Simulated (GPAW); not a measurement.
# InTe (Fm-3m) in GPAW: density of states with r2SCAN

Aim: the density of states of InTe with r2SCAN.

Everything below comes from runs of GPAW 26.7.0. Logs are shortened: lines on timing, memory, paths and dates and some standing lists are left out, and cuts for length are marked. The log counts tension as positive stress, the text compression.

## 1. The undisturbed crystal

It takes space group Fm-3m (No. 225, cubic). Conventional cell: a = 6.160 Å, b = 6.160 Å, c = 6.160 Å, α = 90.00°, β = 90.00°, γ = 90.00°. Around Te (site symmetry m-3m) lie 6 In at 3.08 Å. In (site symmetry m-3m) has 6 Te at 3.08 Å as nearest neighbours.

## 2. Density of states, r2SCAN, collinear spin, ferromagnetic start (atoms moved at random, drawn with an rms of 0.15 Å)

Input file run.py:

```python
import numpy as np
from ase.dft.bandgap import bandgap
from ase.io import read, write
from ase.units import GPa
from gpaw import GPAW, PW

atoms = read('POSCAR')
atoms.set_initial_magnetic_moments([0.5, 0.0])

calc = GPAW(mode=PW(600),
            xc='MGGA_X_R2SCAN+MGGA_C_R2SCAN',
            kpts={'size': (4, 4, 4), 'gamma': True},
            occupations={'name': 'fermi-dirac', 'width': 0.05},
            nbands=18,
            convergence={'density': 1e-05, 'energy': 1e-05},
            maxiter=50,
            txt='gpaw.txt')
atoms.calc = calc
energy = atoms.get_potential_energy()
forces = atoms.get_forces()
stress = atoms.get_stress()
calc.write('gs.gpw')
write('result.traj', atoms)
print(f'Energy: {energy:.6f} eV')
print('Forces (eV/A):')
print(forces.round(4))
print('Stress (GPa):', (stress / GPa).round(3))
print('Moments:', calc.get_magnetic_moments().round(3))
print('Fermi level:', round(calc.get_fermi_level(), 4), 'eV')
print(f'Gap: {bandgap(calc)[0]:.4f} eV, direct: {bandgap(calc, direct=True)[0]:.4f} eV')

dense = calc.fixed_density(kpts={'size': (6, 6, 6), 'gamma': True}, update_fermi_level=True,
                           nbands=30, convergence={'bands': 'CBM+6.0', 'eigenstates': 1e-6}, txt='dos.txt')
ef = dense.get_fermi_level()
dos = dense.dos(shift_fermi_level=False)
energies = np.linspace(ef - 14, ef + 6, 401)
spins = [0, 1]
columns = [energies] + [dos.raw_dos(energies, spin=s, width=0.05) for s in spins]
for symbol, l in [('In', 0), ('In', 1), ('In', 2), ('Te', 0), ('Te', 1), ('Te', 2)]:
    for s in spins:
        columns.append(sum(dos.raw_pdos(energies, a=a.index, l=l, spin=s, width=0.05)
                           for a in atoms if a.symbol == symbol))
np.savetxt('dos.dat', np.array(columns).T, fmt='%.4f')
print('Fermi level on the dense mesh:', round(ef, 4), 'eV')
```

Input file POSCAR:

```
InTe
1.0
    0.0000000000      3.0800000000      3.0800000000
    3.0800000000      0.0000000000      3.0800000000
    3.0800000000      3.0800000000      0.0000000000
Te In
1 1
Direct
    0.4404220000      0.5276470000      0.5159510000
    0.0031190000     -0.0146480000      0.0077740000
```

Potentials or basis: GPAW PAW data sets (gpaw-data 1.2.1), pw.

Command:

```sh
$ OMP_NUM_THREADS=1 python run.py
```

gpaw.txt:

```text
__  _  _
 | _ |_)|_||  |
 |__||  | ||/\| - 26.7.0

Input parameters:
  mode=PW(ecut=600.0),
  convergence={'density': 1e-05, 'energy': 1e-05},
  kpts=MonkhorstPack(size=(4, 4, 4), gamma=True),
  maxiter=50,
  nbands=18,
  occupations=Occupations(name='fermi-dirac', width=0.05),
  xc=XC(name='MGGA_X_R2SCAN+MGGA_C_R2SCAN')

Diagonalizing LCAO Hamiltonian
Converting LCAO to pw mode

                 Te

       In

Atoms  # Å, Bohr magnetons
|   | symbol |         x |        y |         z |    initial magnetic moments |
|---|--------|-----------|----------|-----------|-----------------------------|
| 0 |     Te |  3.214282 | 2.945629 |  2.981653 | ( 0.0000,  0.0000,  0.5000) |
| 1 |     In | -0.021172 | 0.033550 | -0.035509 | ( 0.0000,  0.0000,  0.0000) |

Unit cell  # Å
| periodic |        x |        y |        z |  lengths |    angles |
|----------|----------|----------|----------|----------|-----------|
|      yes | 0.000000 | 3.080000 | 3.080000 | 4.355778 | 60.000000 |
|      yes | 3.080000 | 0.000000 | 3.080000 | 4.355778 | 60.000000 |
|      yes | 3.080000 | 3.080000 | 0.000000 | 4.355778 | 60.000000 |

Number of symmetries: 1
Symmetry operations  # r_c * U_cc + t_c -> r_c
|   | kind |            matrix            |
|---|------|------------------------------|
| 0 |  E   |  1, 0, 0,  0, 1, 0,  0, 0, 1 |

BZ-sampling:
  Number of BZ points: 64
  Number of IBZ points: 36

  Monkhorst-Pack size: [4, 4, 4]
  Monkhorst-Pack shift: [0.125, 0.125, 0.125]

K-points  # in reciprocal-cell coordinates
|     |                                coordinates |     weight |
|-----|--------------------------------------------|------------|
|   0 | (  0.00000000,   0.00000000,   0.00000000) | 0.01562500 |
|   1 | (  0.00000000,   0.00000000,   0.25000000) | 0.03125000 |
|   2 | (  0.00000000,   0.00000000,   0.50000000) | 0.01562500 |
|   3 | (  0.00000000,   0.25000000,  -0.25000000) | 0.03125000 |
|   4 | (  0.00000000,   0.25000000,   0.00000000) | 0.03125000 |
|   5 | (  0.00000000,   0.25000000,   0.25000000) | 0.03125000 |
|   6 | (  0.00000000,   0.25000000,   0.50000000) | 0.03125000 |
|   7 | (  0.00000000,   0.50000000,   0.00000000) | 0.01562500 |
|   8 | (  0.00000000,   0.50000000,   0.25000000) | 0.03125000 |
|   9 | (  0.00000000,   0.50000000,   0.50000000) | 0.01562500 |
| ... |                                            |            |
|  35 | (  0.50000000,   0.50000000,   0.50000000) | 0.01562500 |

Plane wave coefficients: 1964
Cutoff: 600.0 eV

Spin-components: 2 (collinear spins)
Bands:           18
Projectors:      11
Spin-degeneracy: 1
Datatype:        complex128

Density:
  Valence electrons: 19.0
  Components: 2
  Grid points: [25 25 25]
  Charge: 0.0  # |e|

Potential:
  Grid points: [25 25 25]

species:
  Te:
    name:    Tellurium
    Z:       52.0
    valence: 6
    core:    46
    charge:  0.0  # [|e|]
    compensation charges:
      type: gauss
      rc: 0.36  # [Å]
      lmax: 2
    cutoffs:
      filter: 2.09  # [Å]
      core: 3.17  # [Å]
    projectors
    | kind |    occ | energy [eV] | rcut [Å] |
    |------|--------|-------------|----------|
    |   5s |  2.000 |     -15.089 |    1.180 |
    |   5p |  4.000 |      -5.955 |    1.196 |
    |    s |        |      12.123 |    1.180 |
    |    p |        |      21.256 |    1.196 |
    |    d |        |       0.000 |    1.238 |

    Using partial waves for Te as LCAO basis

  In:
    name:    Indium
    Z:       49.0
    valence: 13
    core:    36
    charge:  0.0  # [|e|]
    compensation charges:
      type: gauss
      rc: 0.36  # [Å]
      lmax: 2
    cutoffs:
      filter: 2.09  # [Å]
      core: 2.48  # [Å]
    projectors
    | kind |    occ | energy [eV] | rcut [Å] |
    |------|--------|-------------|----------|
    |   5s |  2.000 |      -8.203 |    1.185 |
    |   5p |  1.000 |      -2.521 |    1.244 |
    |   4d | 10.000 |     -18.629 |    1.148 |
    |    s |        |      19.008 |    1.185 |
    |    p |        |      24.691 |    1.244 |
    |    d |        |       8.583 |    1.148 |

    Using partial waves for In as LCAO basis

Reference energy: -344766.103094  # eV

eigensolver:
  PPCG
  Converge bands: occupied
  niter=2

density mixing:
  MSR1-Mixer
  Pratt-step length: 0.05
  Maximum mixing coefficient: 0.75
  Old densities: 10
  SVD Regularization: 0.005
  Good broyden scale: 1.0
  Trust region scale: 1.0
  Backstep threshold: 4.0
  History deletion threshold: 6.0
  Fourier metric: weight=20.0, sigma=0.015

occupation numbers:
  Fermi-Dirac:
    width: 0.0500  # eV

poisson solver:
  ecut: 4800.0  # eV

xc functional:
  name: MGGA_X_R2SCAN+MGGA_C_R2SCAN with 2 nearest neighbor stencil

convergence criteria:
- Maximum integral of absolute [dens]ity change: 1e-05 electrons / valence electron
- Maximum [total energy] change in last 3 cyles: 1e-05 eV / valence electron
- Maximum integral of absolute [eigenst]ate change: 4e-08 eV^2 / valence electron
maximum number of iterations: 50

SCF iterations
|iter     | |      energy | eigst |  dens |  magmom |
|---------|-|-------------|-------|-------|---------|
|iter:   1| |  -38.170699 | -0.28 |       |  +0.5006|
|iter:   2| |  -36.072923 | -1.21 | -1.26 |  +0.4785|
|iter:   3| |-28873.237514 | +3.72 | -1.21 | -64.8853|
|iter:   4| |  -15.759308 | +1.61 | +1.31 |  +0.0420|
|iter:   5| |  -35.969844 | +0.58 | -0.56 |  +0.1666|
|iter:   6| |  -36.157533 | -1.14 | -1.77 |  +0.0797|
|iter:   7| |  -36.159474 | -2.62 | -1.87 |  +0.0454|
|iter:   8| |  -36.159845 | -3.90 | -2.05 |  +0.0128|
|iter:   9| |  -36.159639 | -5.06 | -2.32 |  +0.0043|
|iter:  10| |  -36.159385 | -5.57 | -2.48 |  +0.0023|
|iter:  11| |  -36.159300 | -6.21 | -2.63 |  +0.0016|
|iter:  12| |  -36.159131 | -5.44 | -2.71 |  +0.0007|
|iter:  13| |  -36.159074 | -5.87 | -2.96 |  +0.0006|
|iter:  14| |  -36.159055c| -5.60 | -3.24 |  +0.0001|
|iter:  15| |  -36.159055c| -7.24 | -4.06 |  +0.0001|
|iter:  16| |  -36.159055c| -7.57c| -4.31 |  +0.0001|
|iter:  17| |  -36.159055c| -8.00c| -4.84 |  +0.0000|
|iter:  18| |  -36.159055c| -8.95c| -5.42c|  +0.0000|

Converged in 18 steps
Energy contributions relative to reference atoms: (reference = -344766.103094)

Energy contributions:
  Kinetic:          23.534225
  Coulomb:         -21.258702
  Zero:              0.017366
  External:          0.000000
  Xc:              -38.448932
  Entropy:          -0.006024
  Spinorbit:         0.000000
  ----------------------------
  Free energy:     -36.162067
  Extrapolated:    -36.159055

dipole moment: (-0.080277, -20.430205, -0.598865)  # |e|*Ang

Total magnetic moment: (0.000000, 0.000000, 0.000024)

Local magnetic moments
|        x |        y |         z |
|----------|----------|-----------|
| 0.000000 | 0.000000 | -0.000004 |  # Te   0
| 0.000000 | 0.000000 |  0.000008 |  # In   1

Fermi level: 6.066
Eigenvalues  # (at kpt = [0.000, 0.000, 0.000])
| band index |      eig [eV] | occ [0-1] |      eig [eV] | occ [0-1] |
|------------|---------------|-----------|---------------|-----------|
|          0 |        -8.646 |     1.000 |        -8.646 |     1.000 |
|        ... |               |           |               |           |
|          2 |        -8.603 |     1.000 |        -8.603 |     1.000 |
|          3 |        -8.599 |     1.000 |        -8.599 |     1.000 |
|          4 |        -8.596 |     1.000 |        -8.596 |     1.000 |
|          5 |        -6.597 |     1.000 |        -6.597 |     1.000 |
|          6 |         4.574 |     1.000 |         4.574 |     1.000 |
|          7 |         4.695 |     1.000 |         4.695 |     1.000 |
[... 8 lines left out ...]
|         16 |        14.320 |     0.000 |        14.320 |     0.000 |
|         17 |        15.099 |     0.000 |        15.099 |     0.000 |

No gap
No difference between direct/indirect transitions

Forces  # eV/Ang
|        x |        y |        z |
|----------|----------|----------|
| -0.33223 |  0.36939 |  0.11513 |  # Te   0
|  0.33228 | -0.36941 | -0.11521 |  # In   1

Stress tensor  # eV/Ang^3
|         x |         y |         z |
|-----------|-----------|-----------|
| -0.013558 | -0.000669 | -0.000200 |
| -0.000669 | -0.015154 |  0.000222 |
| -0.000200 |  0.000222 | -0.005644 |

# Writing to gs.gpw (mode='')
```

Wall time 6.8 min (1 thread of Arm Neoverse V2, shared host); peak memory 0.63 GiB.

Results:

| Property | Result |
| --- | --- |
| Free energy | -36.1621 eV |
| Pressure | 1.8 GPa |
| Largest force | 0.510 eV/Å |
| Band gap on the k mesh | none (metal or under the smearing width) |
| Net moment | 0.00 μB per cell |
| Density of states at the Fermi level | 3.76 states/eV per cell |

Forces on the atoms (eV/Å):
```
Te  -0.332  0.369  0.115
In   0.332 -0.369 -0.115
```

Levels at points of the mesh, in eV from the Fermi level:
Spin up:
| k point | band 8 | band 9 | band 10 | band 11 | band 12 | band 13 |
| --- | --- | --- | --- | --- | --- | --- |
| (0.00, 0.00, 0.00) | -1.37 | -1.28 | -1.12 | 5.51 | 5.69 | 6.11 |
| (0.00, 0.00, 0.50) | -1.14 | -1.11 | 2.02 | 2.71 | 2.80 | 3.03 |
| (0.00, 0.50, 0.00) | -1.17 | -1.04 | 1.93 | 2.65 | 2.81 | 3.04 |
| (0.00, 0.50, 0.50) | -3.47 | -2.98 | -2.77 | 3.47 | 7.99 | 8.06 |
| (0.50, 0.00, 0.00) | -1.13 | -1.04 | 1.81 | 2.63 | 2.73 | 3.09 |
| (0.50, 0.00, 0.50) | -3.44 | -2.98 | -2.79 | 3.49 | 7.98 | 8.05 |
| (0.50, 0.50, 0.00) | -3.64 | -3.03 | -2.67 | 3.40 | 7.98 | 8.16 |
| (0.50, 0.50, 0.50) | -1.15 | -1.10 | 2.02 | 2.70 | 2.80 | 3.02 |
Spin down:
```tsv
k point	band 8	band 9	band 10	band 11	band 12	band 13
(0.00, 0.00, 0.00)	-1.37	-1.28	-1.12	5.51	5.69	6.11
(0.00, 0.00, 0.50)	-1.14	-1.11	2.02	2.71	2.80	3.03
(0.00, 0.50, 0.00)	-1.17	-1.04	1.93	2.65	2.81	3.04
(0.00, 0.50, 0.50)	-3.47	-2.98	-2.77	3.47	7.99	8.06
(0.50, 0.00, 0.00)	-1.13	-1.04	1.81	2.63	2.73	3.09
(0.50, 0.00, 0.50)	-3.44	-2.98	-2.79	3.49	7.98	8.05
(0.50, 0.50, 0.00)	-3.64	-3.03	-2.67	3.40	7.98	8.17
(0.50, 0.50, 0.50)	-1.15	-1.10	2.02	2.70	2.80	3.02
```

States per cell in windows of 1 eV (zero at the Fermi level; states under -8 eV left out):
| from (eV) | up | down |
| --- | --- | --- |
| -8.0 | 0.02 | 0.02 |
| -7.0 | 0.52 | 0.52 |
| -6.0 | 0.41 | 0.41 |
| -5.0 | 0.44 | 0.44 |
| -4.0 | 0.55 | 0.55 |
| -3.0 | 0.74 | 0.74 |
| -2.0 | 0.48 | 0.48 |
| -1.0 | 0.31 | 0.31 |
| 0.0 | 0.43 | 0.43 |
| 1.0 | 0.11 | 0.11 |
| 2.0 | 0.61 | 0.61 |
| 3.0 | 0.68 | 0.68 |
| 4.0 | 0.68 | 0.68 |
| 5.0 | 0.82 | 0.82 |

Caveat: the k mesh is coarse (spacing up to 0.44 Å⁻¹), so the values aren't converged; the PAW data sets were made with another functional, which shifts forces and pressure a little. The run has no spin-orbit coupling, so splittings on Te are missing.
